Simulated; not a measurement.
Crystal: MnIr.

```
Ir Mn
1.0
     2.72590    0.00000    0.00000
     0.00000    2.72590    0.00000
     0.00000    0.00000    3.64300
Ir Mn
1 1
Direct
  0.00000 0.00000 0.00000
  0.50000 0.50000 0.50000
```

Program: an electronic-structure code. Alike in all runs: task single point; level PBE; potentials or basis built-in PAW; cell as given; cutoff (eV) 420; smearing fermi-dirac 0.05 eV. Hardware: 2 threads of Arm Neoverse V2, on a shared host.

Question: Order these runs on this cell by their wall time, lowest first.
A. spin collinear, ferromagnetic start; k mesh 10 × 10 × 7
B. spin non-collinear, random start; k mesh 7 × 7 × 5
C. spin off; k mesh 10 × 10 × 7

Answer: C (1 s), A (3.8 s), B (18 s).

Caveats: the starting moments weren't kept (some runs).
